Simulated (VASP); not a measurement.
# BaZrO3 (Pm-3m) in VASP: further runs

The runs below take BaZrO3 through single point, with PBEsol.

Everything below comes from runs of VASP 6.6.1. Logs are shortened: lines on timing, memory, paths and dates and some standing lists are left out, and cuts for length are marked.

## (1) The structure

It takes space group Pm-3m (No. 221, cubic). Conventional cell: a = 4.226 Å, b = 4.226 Å, c = 4.226 Å, α = 90.00°, β = 90.00°, γ = 90.00°. Ba (site symmetry m-3m) has 12 O at 2.99 Å as nearest neighbours. Zr (site symmetry m-3m) has 6 O at 2.11 Å as nearest neighbours. O (site symmetry 4/mmm) is surrounded by 2 Zr at 2.11 Å.

## (2) Single point, PBEsol

The input, INCAR:

```
ALGO = Normal ; EDIFF = 1E-6
ENCUT = 520 ; GGA = PS
ISIF = 2 ; ISMEAR = 0
LASPH = True ; LCHARG = True
LELF = True ; LREAL = False
LVHAR = True ; LWAVE = False
NBANDS = 28 ; NELM = 100
PREC = Accurate ; SIGMA = 0.01
```

The input, KPOINTS:

```
k-points
0
Gamma
  4 4 4
```

The input, POSCAR:

```
BaZrO3
1.0
    4.2259807445      0.0000000000      0.0000000000
    0.0000000000      4.2259807445      0.0000000000
    0.0000000000      0.0000000000      4.2259807445
Ba Zr O
1 1 3
Direct
    0.0000000000      0.0000000000      0.0000000000
    0.5000000000      0.5000000000      0.5000000000
    0.0000000000      0.5000000000      0.5000000000
    0.5000000000      0.0000000000      0.5000000000
    0.5000000000      0.5000000000      0.0000000000
```

Potentials or basis: VASP PAW PBE potentials, release 64 (Ba_sv, Zr_sv, O).

On the command line:

```bash
cat potpaw_PBE.64/Ba_sv/POTCAR potpaw_PBE.64/Zr_sv/POTCAR potpaw_PBE.64/O/POTCAR > POTCAR
mpirun -np 1 vasp_std > vasp.out
```

OUTCAR:

```text
EDIFF = 1E-6
   ENCUT = 520
   GGA = PS
   ISIF = 2
   ISMEAR = 0
   LASPH = True
   LREAL = False
   NELM = 100
   PREC = Accurate

 ion  position               nearest neighbor table
   1  0.000  0.000  0.000-   3 2.99   4 2.99   5 2.99   3 2.99   4 2.99   3 2.99   5 2.99   3 2.99
                             4 2.99   5 2.99   4 2.99   5 2.99   2 3.66   2 3.66   2 3.66   2 3.66
   2  0.500  0.500  0.500-   3 2.11   4 2.11   5 2.11   5 2.11   4 2.11   3 2.11   1 3.66   1 3.66
                             1 3.66   1 3.66   1 3.66   1 3.66   1 3.66   1 3.66
   3  0.000  0.500  0.500-   2 2.11   2 2.11   1 2.99   1 2.99   1 2.99   1 2.99
   4  0.500  0.000  0.500-   2 2.11   2 2.11   1 2.99   1 2.99   1 2.99   1 2.99
   5  0.500  0.500  0.000-   2 2.11   2 2.11   1 2.99   1 2.99   1 2.99   1 2.99

  LATTYP: Found a simple cubic cell.
 ALAT       =     4.2259807445

  Lattice vectors:

 A1 = (   4.2259807445,   0.0000000000,   0.0000000000)
 A2 = (   0.0000000000,   4.2259807445,   0.0000000000)
 A3 = (   0.0000000000,   0.0000000000,   4.2259807445)

Analysis of symmetry for initial positions (statically):
=====================================================================
 Subroutine PRICEL returns:
 Original cell was already a primitive cell.

 Routine SETGRP: Setting up the symmetry group for a
 simple cubic supercell.

 Subroutine GETGRP returns: Found 48 space group operations
 (whereof 48 operations were pure point group operations)
 out of a pool of 48 trial point group operations.

The static configuration has the point symmetry O_h .

Analysis of symmetry for dynamics (positions and initial velocities):
=====================================================================
 Subroutine PRICEL returns:
 Original cell was already a primitive cell.

 Routine SETGRP: Setting up the symmetry group for a
 simple cubic supercell.

 Subroutine GETGRP returns: Found 48 space group operations
 (whereof 48 operations were pure point group operations)
 out of a pool of 48 trial point group operations.

The dynamic configuration has the point symmetry O_h .

 Subroutine INISYM returns: Found 48 space group operations
 (whereof 48 operations are pure point group operations),
 and found     1 'primitive' translations

----------------------------------------------------------------------------------------

                                     Primitive cell

  volume of cell :      75.4714

  direct lattice vectors                    reciprocal lattice vectors
     4.225980745  0.000000000  0.000000000     0.236631462  0.000000000  0.000000000
     0.000000000  4.225980745  0.000000000     0.000000000  0.236631462  0.000000000
     0.000000000  0.000000000  4.225980745     0.000000000  0.000000000  0.236631462

  length of vectors
     4.225980745  4.225980745  4.225980745     0.236631462  0.236631462  0.236631462

  position of ions in fractional coordinates (direct lattice)
     0.000000000  0.000000000  0.000000000
     0.500000000  0.500000000  0.500000000
     0.000000000  0.500000000  0.500000000
     0.500000000  0.000000000  0.500000000
     0.500000000  0.500000000  0.000000000

  ion indices of the primitive-cell ions
   primitive index   ion index
                 1           1
                 2           2
                 3           3
                 4           4
                 5           5

----------------------------------------------------------------------------------------

 KPOINTS: k-points

Automatic generation of k-mesh.
 Grid dimensions read from file:
 generate k-points for:    4    4    4

 Generating k-lattice:

  Cartesian coordinates                     Fractional coordinates (reciprocal lattice)
     0.059157865  0.000000000  0.000000000     0.250000000  0.000000000  0.000000000
     0.000000000  0.059157865  0.000000000     0.000000000  0.250000000  0.000000000
     0.000000000  0.000000000  0.059157865     0.000000000  0.000000000  0.250000000

  Length of vectors
     0.059157865  0.059157865  0.059157865

  Shift w.r.t. Gamma in fractional coordinates (k-lattice)
     0.000000000  0.000000000  0.000000000

 Subroutine IBZKPT returns following result:
 ===========================================

 Found     10 irreducible k-points:

 Following reciprocal coordinates:
            Coordinates               Weight
  0.000000  0.000000  0.000000      1.000000
  0.250000  0.000000  0.000000      6.000000
  0.500000  0.000000  0.000000      3.000000
  0.250000  0.250000  0.000000     12.000000
  0.500000  0.250000  0.000000     12.000000
  0.500000  0.500000  0.000000      3.000000
  0.250000  0.250000  0.250000      8.000000
  0.500000  0.250000  0.250000     12.000000
  0.500000  0.500000  0.250000      6.000000
  0.500000  0.500000  0.500000      1.000000
   k-points           NKPTS =     10   k-points in BZ     NKDIM =     10   number of bands    NBANDS=     28
   number of dos      NEDOS =    301   number of ions     NIONS =      5
   total plane-waves  NPLWV =  32768
   dimension x,y,z NGX =    32 NGY =   32 NGZ =   32
   dimension x,y,z NGXF=    64 NGYF=   64 NGZF=   64
   ions per type =               1   1   3
   NGX,Y,Z   is equivalent  to a cutoff of  12.59, 12.59, 12.59 a.u.
   NGXF,Y,Z  is equivalent  to a cutoff of  25.18, 25.18, 25.18 a.u.
 SYSTEM =  unknown system
   PREC   = accura    normal or accurate (medium, high low for compatibility)
   ISTART =      0    job   : 0-new  1-cont  2-samecut
   ICHARG =      2    charge: 1-file 2-atom 10-const
   ISPIN  =      1    spin polarized calculation?
   LNONCOLLINEAR =      F non collinear calculations
   LSORBIT =      F    spin-orbit coupling
   LASPH  =      T    aspherical Exc in radial PAW
   ENCUT  =  520.0 eV  38.22 Ry    6.18 a.u.   7.86  7.86  7.86*2*pi/ulx,y,z
   NELM   =    100;   NELMIN=  2; NELMDL= -5     # of ELM steps
   EDIFF  = 0.1E-05   stopping-criterion for ELM
   LREAL  =      F    real-space projection
   EDIFFG = 0.1E-04   stopping-criterion for IOM
   NSW    =      0    number of steps for IOM
   IBRION =     -1    ionic relax: 0-MD 1-quasi-New 2-CG
   NFREE  =      0    steps in history (QN), initial steepest desc. (CG)
   ISIF   =      2    stress and relaxation
   ISYM   =      2    0-nonsym 1-usesym 2-fastsym
   POTIM  = 0.5000    time-step for ionic-motion
   TEBEG  =    0.0;   TEEND  =   0.0 temperature during run
   PSTRESS=    0.0 pullay stress
   NELECT =      40.0000    total number of electrons
   NUPDOWN=      -1.0000    fix difference up-down
   EMIN   =  10.00;   EMAX   =-10.00  energy-range for DOS
   EFERMI =   0.00;   METHOD = LEGACY
   ISMEAR =     0;   SIGMA  =   0.01  broadening in eV -4-tet -1-fermi 0-gaus
   EFERMI_NEDOS =   21; number of points for ismear=-14 and -15
   IALGO  =     38    algorithm
   IMIX   =      4    mixing-type and parameters
     AMIX     =   0.40;   BMIX     =  1.00
     AMIX_MAG =   1.60;   BMIX_MAG =  1.00
  volume/ion in A,a.u.               =      15.09       101.86
  Fermi-wavevector in a.u.,A,eV,Ry     =   1.324852  2.503607 23.881387  1.755232
  Thomas-Fermi vector in A             =   2.454356
   LORBIT       =      0    0 simple, 1 ext, 2 COOP (PROOUT), +10 PAW based schemes
   GGA     = PS    functional components
   LHFCALC =     F    Hartree Fock is set to
   AEXX    =    0.0000 exact exchange contribution
   IVDW    =     0    specifies the selected vdW correction
   LEPSILON=     F    determine dielectric tensor
   LRPA    =     F    only Hartree local field effects (RPA)
 non-spin polarized calculation
 Gauss-broadening in eV      SIGMA  =   0.01
  energy-cutoff  :      520.00
  volume of cell :       75.47
 maximum number of plane-waves:      2048
 NGX is ok and might be reduce to    32
   NGX = 15   NGY = 15   NGZ = 15

 number of electron      39.9999986 magnetization

 Free energy of the ion-electron system (eV)
  ---------------------------------------------------
  ext. energy  EPLUGINS =         0.00000000
  ---------------------------------------------------
  free energy    TOTEN  =       -43.59163526 eV

  energy without entropy =      -43.59163526  energy(sigma->0) =      -43.59163526

 E-fermi :   3.6029     XC(G=0): -10.8971

 val. band max:        3.4624227286   @ k =   0.5000   0.5000   0.5000
 cond. band min:       6.5116517084   @ k =   0.0000   0.0000   0.0000
 fundamental gap:      3.0492289798
 Fermi energy:         3.6028907891

 k-point     1 :       0.0000    0.0000    0.0000
  band No.  band energies     occupation
      1     -43.5760      2.00000
      2     -21.8550      2.00000
      3     -21.7512      2.00000
      4     -21.7512      2.00000
      5     -21.7512      2.00000
      6     -12.7840      2.00000
[... 20 lines left out ...]
     27      10.6627      0.00000
     28      10.6627      0.00000

 k-point     2 :       0.2500    0.0000    0.0000
  band No.  band energies     occupation
      1     -43.5745      2.00000
      2     -21.9991      2.00000
      3     -21.7481      2.00000
      4     -21.7481      2.00000
      5     -21.6927      2.00000
      6     -12.8250      2.00000
[... 20 lines left out ...]
     27      10.6615      0.00000
     28      11.2029      0.00000

 k-point     3 :       0.5000    0.0000    0.0000
  band No.  band energies     occupation
      1     -43.5730      2.00000
      2     -22.1137      2.00000
      3     -21.7450      2.00000
      4     -21.7450      2.00000
      5     -21.6582      2.00000
      6     -12.9308      2.00000
[... 20 lines left out ...]
     27      10.6378      0.00000
     28      11.7956      0.00000

 k-point     4 :       0.2500    0.2500    0.0000
  band No.  band energies     occupation
      1     -43.5731      2.00000
      2     -21.9892      2.00000
      3     -21.8627      2.00000
      4     -21.7451      2.00000
      5     -21.6788      2.00000
      6     -12.7100      2.00000
[... 144 lines left out ...]
     27      10.9109      0.00000
     28      12.0622      0.00000

 k-point     9 :       0.5000    0.5000    0.2500
  band No.  band energies     occupation
      1     -43.5687      2.00000
      2     -21.9650      2.00000
      3     -21.9650      2.00000
      4     -21.8528      2.00000
      5     -21.7537      2.00000
      6     -12.1316      2.00000
[... 20 lines left out ...]
     27      11.3999      0.00000
     28      12.7066      0.00000

 k-point    10 :       0.5000    0.5000    0.5000
  band No.  band energies     occupation
      1     -43.5672      2.00000
      2     -21.9607      2.00000
      3     -21.9607      2.00000
      4     -21.9607      2.00000
      5     -21.7371      2.00000
      6     -11.6138      2.00000
[... 20 lines left out ...]
     27      12.4656      0.00000
     28      12.4656      0.00000

------------------------ aborting loop because EDIFF is reached ----------------------------------------

  FORCE on cell =-STRESS in cart. coord.  units (eV):
  Direction    XX          YY          ZZ          XY          YZ          ZX
  --------------------------------------------------------------------------------------
  -------------------------------------------------------------------------------------
  Total       -1.8223567     -1.8223567     -1.8223567      0.0000000      0.0000000      0.0000000
  in kB      -38.6866772    -38.6866772    -38.6866772      0.0000000      0.0000000      0.0000000
  external PRESSURE =     -38.6866772 kB  Pullay stress =       0.0000000 kB

 VOLUME and BASIS-vectors are now :
 -----------------------------------------------------------------------------
  energy-cutoff  :      520.00
  volume of cell :       75.47
      direct lattice vectors                 reciprocal lattice vectors
     4.225980745  0.000000000  0.000000000     0.236631462  0.000000000  0.000000000
     0.000000000  4.225980745  0.000000000     0.000000000  0.236631462  0.000000000
     0.000000000  0.000000000  4.225980745     0.000000000  0.000000000  0.236631462

 POSITION                                       TOTAL-FORCE (eV/Angst)
 -----------------------------------------------------------------------------------
      0.00000      0.00000      0.00000         0.000000      0.000000      0.000000
      2.11299      2.11299      2.11299         0.000000      0.000000      0.000000
      0.00000      2.11299      2.11299         0.000000      0.000000      0.000000
      2.11299      0.00000      2.11299         0.000000      0.000000      0.000000
      2.11299      2.11299      0.00000         0.000000      0.000000      0.000000
 -----------------------------------------------------------------------------------
    total drift:                                0.000000     -0.000000     -0.000000

  FREE ENERGIE OF THE ION-ELECTRON SYSTEM (eV)
  ---------------------------------------------------
  free  energy   TOTEN  =       -43.5916352642 eV

  energy  without entropy=      -43.5916352642  energy(sigma->0) =      -43.59163526
```

Run time: 20 s. Hardware: 1 thread of Intel Xeon Platinum 8488C (Sapphire Rapids), shared host; peak memory 0.18 GiB.

Results:

```yaml
Free_energy: -43.5916 eV
Pressure: -3.9 GPa
Band_gap_on_the_k_mesh: 3.05 eV, indirect (least direct gap 3.30 eV)
```

Caveat: the PAW data sets were made with another functional, which shifts forces and pressure a little; spin-orbit coupling is left out, which moves the levels of the heavy elements.

## (3) Single point, PBEsol

This run uses another cell than the first one, of 13.62 Å³/atom, 0.902 times its volume.

The input, INCAR:

```
SYSTEM = BaZrO3
PREC     = Accurate       ! precision mode
ENCUT    = 520            ! plane-wave cutoff, eV
EDIFF    = 1E-7           ! SCF threshold, eV
ISMEAR   = 0              ! smearing method
SIGMA    = 0.01           ! smearing width, eV
LREAL    = .FALSE.        ! projectors in reciprocal space
LASPH    = .TRUE.         ! aspherical terms in the spheres
NELM     = 100            ! most SCF steps
ALGO     = Normal         ! electronic algorithm
ISIF     = 2              ! what is computed and relaxed
LWAVE    = .FALSE.        ! write WAVECAR
LCHARG   = .FALSE.        ! write CHGCAR
GGA      = PS             ! functional
NBANDS   = 28             ! bands
```

The input, KPOINTS:

```
Automatic mesh
0
G
  4 4 4
  0 0 0
```

POSCAR, as its differences from that of step 2:

```diff
@@ -2,5 +2,5 @@
 1.0
-    4.2259807445      0.0000000000      0.0000000000
-    0.0000000000      4.2259807445      0.0000000000
-    0.0000000000      0.0000000000      4.2259807445
+    4.0838219867      0.0000000000      0.0000000000
+    0.0000000000      4.0838219867      0.0000000000
+    0.0000000000      0.0000000000      4.0838219867
 Ba Zr O
```

Potentials or basis: VASP PAW PBE potentials, release 64 (Ba_sv, Zr_sv, O).

On the command line:

```bash
cat potpaw_PBE.64/Ba_sv/POTCAR potpaw_PBE.64/Zr_sv/POTCAR potpaw_PBE.64/O/POTCAR > POTCAR
mpirun -np 1 vasp_std > vasp.out
```

It took 16 s on 1 thread of Intel Xeon Platinum 8488C (Sapphire Rapids), shared host; peak memory 0.17 GiB.

It converged, with:

* Free energy: -43.3670 eV
* Pressure: 15.0 GPa
* Band gap on the k mesh: 3.25 eV, indirect (least direct gap 3.36 eV)

Levels at points of the mesh, in eV from the valence-band top:
| k point | band 18 | band 19 | band 20 | band 21 | band 22 | band 23 |
| --- | --- | --- | --- | --- | --- | --- |
| (0.00, 0.00, 0.00) | -0.11 | -0.11 | -0.11 | 3.25 | 3.25 | 3.25 |
| (0.50, 0.00, 0.00) | -1.87 | -0.30 | -0.30 | 3.78 | 6.20 | 6.20 |
| (0.50, 0.50, 0.00) | -0.92 | -0.56 | -0.09 | 6.15 | 6.15 | 6.84 |
| (0.50, 0.50, 0.50) | 0.00 | 0.00 | 0.00 | 6.21 | 6.21 | 6.21 |

Caveat: the PAW data sets were made with another functional, which shifts forces and pressure a little; spin-orbit coupling is left out, which moves the levels of the heavy elements.
